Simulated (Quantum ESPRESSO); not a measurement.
# ZrBrN (Pmmn) in Quantum ESPRESSO: a series of runs, part 2 of 2

Quantum ESPRESSO 7.5. Earlier steps stand in the parts before.

## (10) Band structure, PBEsol

The input, pw.in:

```
&CONTROL
  calculation = 'scf'
  prefix = 'pwscf'
  outdir = './tmp'
  pseudo_dir = './pseudo'
  tprnfor = .true.
  tstress = .true.
  disk_io = 'low'
/
&SYSTEM
  ibrav = 0
  celldm(1) = 8
  nat = 6
  ntyp = 3
  ecutwfc = 45
  ecutrho = 360
  nbnd = 33
  occupations = 'smearing'
  smearing = 'fd'
  degauss = 0.00367493
/
&ELECTRONS
  conv_thr = 1.2d-09
  electron_maxstep = 120
  mixing_beta = 0.5
/
ATOMIC_SPECIES
Zr    91.2240 zr_pbesol_v1.uspp.F.UPF
Br    79.9040 br_pbesol_v1.4.uspp.F.UPF
N     14.0070 n_pbesol_v1.2.uspp.F.UPF
CELL_PARAMETERS alat
  0.8550391308951   0.0000000000000   0.0000000000000
  0.0000000000000   0.9730416331069   0.0000000000000
  0.0000000000000   0.0000000000000   2.1312300312886
ATOMIC_POSITIONS crystal
Zr     0.5000000000    0.0000000000    0.9019942000
Zr     0.0000000000    0.5000000000    0.0980058000
Br     0.5000000000    0.5000000000    0.3298596800
Br     0.0000000000    0.0000000000    0.6701403200
N      0.5000000000    0.5000000000    0.9694877900
N      0.0000000000    0.0000000000    0.0305122100
K_POINTS automatic
7 7 3 0 0 0
```

The input, bands.in:

```
&CONTROL
  calculation = 'bands'
  prefix = 'pwscf'
  outdir = './tmp'
  pseudo_dir = './pseudo'
  disk_io = 'low'
  verbosity = 'high'
/
&SYSTEM
  ibrav = 0
  celldm(1) = 8
  nat = 6
  ntyp = 3
  ecutwfc = 45
  ecutrho = 360
  nbnd = 33
  occupations = 'smearing'
  smearing = 'fd'
  degauss = 0.00367493
/
&ELECTRONS
  conv_thr = 1d-08
  electron_maxstep = 120
  mixing_beta = 0.5
  diago_full_acc = .true.
  startingwfc = 'random'
/
ATOMIC_SPECIES
Zr    91.2240 zr_pbesol_v1.uspp.F.UPF
Br    79.9040 br_pbesol_v1.4.uspp.F.UPF
N     14.0070 n_pbesol_v1.2.uspp.F.UPF
CELL_PARAMETERS alat
  0.8550391308951   0.0000000000000   0.0000000000000
  0.0000000000000   0.9730416331069   0.0000000000000
  0.0000000000000   0.0000000000000   2.1312300312886
ATOMIC_POSITIONS crystal
Zr     0.5000000000    0.0000000000    0.9019942000
Zr     0.0000000000    0.5000000000    0.0980058000
Br     0.5000000000    0.5000000000    0.3298596800
Br     0.0000000000    0.0000000000    0.6701403200
N      0.5000000000    0.5000000000    0.9694877900
N      0.0000000000    0.0000000000    0.0305122100
K_POINTS crystal
60
 0.0000000000  0.0000000000  0.0000000000 1
 0.0833333333  0.0000000000  0.0000000000 1
 0.1666666667  0.0000000000  0.0000000000 1
 0.2500000000  0.0000000000  0.0000000000 1
 0.3333333333  0.0000000000  0.0000000000 1
 0.4166666667  0.0000000000  0.0000000000 1
 0.5000000000  0.0000000000  0.0000000000 1
 0.5000000000  0.1000000000  0.0000000000 1
 0.5000000000  0.2000000000  0.0000000000 1
 0.5000000000  0.3000000000  0.0000000000 1
 0.5000000000  0.4000000000  0.0000000000 1
 0.5000000000  0.5000000000  0.0000000000 1
 0.4166666667  0.5000000000  0.0000000000 1
 0.3333333333  0.5000000000  0.0000000000 1
 0.2500000000  0.5000000000  0.0000000000 1
 0.1666666667  0.5000000000  0.0000000000 1
 0.0833333333  0.5000000000  0.0000000000 1
 0.0000000000  0.5000000000  0.0000000000 1
 0.0000000000  0.4000000000  0.0000000000 1
 0.0000000000  0.3000000000  0.0000000000 1
 0.0000000000  0.2000000000  0.0000000000 1
 0.0000000000  0.1000000000  0.0000000000 1
 0.0000000000  0.0000000000  0.0000000000 1
 0.0000000000  0.0000000000  0.2500000000 1
 0.0000000000  0.0000000000  0.5000000000 1
 0.0833333333  0.0000000000  0.5000000000 1
 0.1666666667  0.0000000000  0.5000000000 1
 0.2500000000  0.0000000000  0.5000000000 1
 0.3333333333  0.0000000000  0.5000000000 1
 0.4166666667  0.0000000000  0.5000000000 1
 0.5000000000  0.0000000000  0.5000000000 1
 0.5000000000  0.0833333333  0.5000000000 1
 0.5000000000  0.1666666667  0.5000000000 1
 0.5000000000  0.2500000000  0.5000000000 1
 0.5000000000  0.3333333333  0.5000000000 1
 0.5000000000  0.4166666667  0.5000000000 1
 0.5000000000  0.5000000000  0.5000000000 1
 0.4285714286  0.5000000000  0.5000000000 1
 0.3571428571  0.5000000000  0.5000000000 1
 0.2857142857  0.5000000000  0.5000000000 1
 0.2142857143  0.5000000000  0.5000000000 1
 0.1428571429  0.5000000000  0.5000000000 1
 0.0714285714  0.5000000000  0.5000000000 1
 0.0000000000  0.5000000000  0.5000000000 1
 0.0000000000  0.4166666667  0.5000000000 1
 0.0000000000  0.3333333333  0.5000000000 1
 0.0000000000  0.2500000000  0.5000000000 1
 0.0000000000  0.1666666667  0.5000000000 1
 0.0000000000  0.0833333333  0.5000000000 1
 0.0000000000  0.0000000000  0.5000000000 1
 0.0000000000  0.5000000000  0.0000000000 1
 0.0000000000  0.5000000000  0.2500000000 1
 0.0000000000  0.5000000000  0.5000000000 1
 0.5000000000  0.0000000000  0.5000000000 1
 0.5000000000  0.0000000000  0.3333333333 1
 0.5000000000  0.0000000000  0.1666666667 1
 0.5000000000  0.0000000000  0.0000000000 1
 0.5000000000  0.5000000000  0.0000000000 1
 0.5000000000  0.5000000000  0.2500000000 1
 0.5000000000  0.5000000000  0.5000000000 1
```

Run with:

```
$ OMP_NUM_THREADS=1 mpirun -n 2 pw.x -nk 2 -in pw.in > pw.out
$ OMP_NUM_THREADS=1 mpirun -n 2 pw.x -nk 2 -in bands.in > bands.out
```

It took 3.9 min on 2 MPI ranks of AMD EPYC 7R43 (Zen 3), shared host; peak memory 0.66 GiB.

Results (log left out):

```
Free energy             : -4356.8438 eV
Pressure                : -2.2 GPa
Largest force           : 0.238 eV/Å
Band gap on the k mesh  : 1.75 eV, direct
Band gap along the path : 1.75 eV, direct
```

Forces on the atoms (eV/Å):
```
Zr   0.000  0.000  0.238
Zr   0.000  0.000 -0.238
Br   0.000  0.000 -0.186
Br   0.000  0.000  0.186
N    0.000  0.000  0.058
N    0.000  0.000 -0.058
```

Stress tensor (GPa, compression positive):
```
-2.66  0.00  0.00
 0.00 -2.09  0.00
 0.00  0.00 -1.87
```

Levels at the corners of the path, in eV from the valence-band top:
```
point  band 20  band 21  band 22  band 23  band 24  band 25  band 26  band 27  band 28  band 29
    Γ    -1.48    -1.40    -1.12    -0.45     0.00     1.75     3.18     3.33     4.29     4.38
    X    -2.28    -1.03    -1.03    -0.93    -0.93     3.44     3.44     3.71     3.71     4.49
    S    -2.25    -1.68    -1.68    -1.44    -1.44     3.08     3.08     3.10     3.10     4.96
    Y    -2.26    -1.70    -1.70    -0.98    -0.98     2.84     2.84     3.94     3.94     4.07
    Γ    -1.48    -1.40    -1.12    -0.45     0.00     1.75     3.18     3.33     4.29     4.38
    Z    -1.62    -1.23    -0.99    -0.56    -0.03     1.75     3.20     3.28     4.29     4.30
    U    -2.43    -1.03    -1.03    -0.93    -0.93     3.31     3.31     3.70     3.70     4.50
    R    -2.35    -1.55    -1.55    -1.47    -1.47     3.09     3.09     3.14     3.14     4.77
    T    -2.83    -1.23    -1.23    -0.98    -0.98     2.87     2.87     3.70     3.70     4.06
    Z    -1.62    -1.23    -0.99    -0.56    -0.03     1.75     3.20     3.28     4.29     4.30
    Y    -2.26    -1.70    -1.70    -0.98    -0.98     2.84     2.84     3.94     3.94     4.07
    T    -2.83    -1.23    -1.23    -0.98    -0.98     2.87     2.87     3.70     3.70     4.06
    U    -2.43    -1.03    -1.03    -0.93    -0.93     3.31     3.31     3.70     3.70     4.50
    X    -2.28    -1.03    -1.03    -0.93    -0.93     3.44     3.44     3.71     3.71     4.49
    S    -2.25    -1.68    -1.68    -1.44    -1.44     3.08     3.08     3.10     3.10     4.96
    R    -2.35    -1.55    -1.55    -1.47    -1.47     3.09     3.09     3.14     3.14     4.77
```

Caveat: some levels on the path didn't converge; this functional lacks dispersion, which binds the layers, so the pressure and a relaxed spacing across them are unreliable. Expect the measured gap to be larger: semilocal functionals such as PBEsol lack the derivative discontinuity.
